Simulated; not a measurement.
**Zn2SeS: what symmetry allows forces and stress to be**

```xyz
4
Lattice="4.1655 0.0000 0.0000 0.0000 4.1655 0.0000 0.0000 0.0000 5.5528" Properties=species:S:1:pos:R:3 pbc="T T T"
Zn    2.0828    0.0000    4.2798
Zn    0.0000    2.0828    1.2730
Se    0.0000    0.0000    2.7764
S     2.0828    2.0828    0.0000
```

Theory: DFT PBE, scalar-relativistic, plane waves, PAW.

Settings: cutoff 420 eV, Γ-centred mesh 8×8×6 on the computed 4-atom cell, Gaussian smearing of 0.02 eV; no spin polarisation.

This distorted cell has space group P-4m2, with 8 operations.

Q: Without a calculation: in which directions can each atom feel a force?

A: A force must be left unchanged by every operation that keeps its atom in place, so it lies in the space that those operations leave fixed. Atoms that the group maps onto each other feel forces of one size.
```json
{"atom": "Zn1", "site symmetry": "2mm.", "operations at the site": "4", "equivalent to atom": "1", "allowed force (Cartesian)": "along (0.00, 0.00, 1.00)"}
{"atom": "Zn2", "site symmetry": "2mm.", "operations at the site": "4", "equivalent to atom": "1", "allowed force (Cartesian)": "along (0.00, 0.00, 1.00)"}
{"atom": "Se3", "site symmetry": "-4m2", "operations at the site": "8", "equivalent to atom": "3", "allowed force (Cartesian)": "none"}
{"atom": "S4", "site symmetry": "-4m2", "operations at the site": "8", "equivalent to atom": "4", "allowed force (Cartesian)": "none"}
```

That leaves 1 independent force component of 12. A relaxation in this cell that keeps the symmetry moves the atoms in these directions alone.

Q: And the stress tensor?

A: It must be invariant under the point group, which leaves 2 independent components: yz, xz, xy vanish; xx = yy.

Q: Do the computed values obey this?

A: Yes. Forces (eV/Å):
```
Zn1  0.000  0.000 -0.327
Zn2  0.000  0.000  0.327
Se3  0.000  0.000  0.000
S4   0.000  0.000  0.000
```

Stress (GPa, compression positive, xx yy zz yz xz xy): -5.70 -5.70 -3.74 0.00 0.00 0.00. The program imposes the same operations on density, forces and stress, so this confirms the analysis and is no independent test of the calculation.

Run time: the PBE single point behind this (4 atoms in its input) took 8.2 s of wall time on one thread (processor not recorded). The program was a development build.
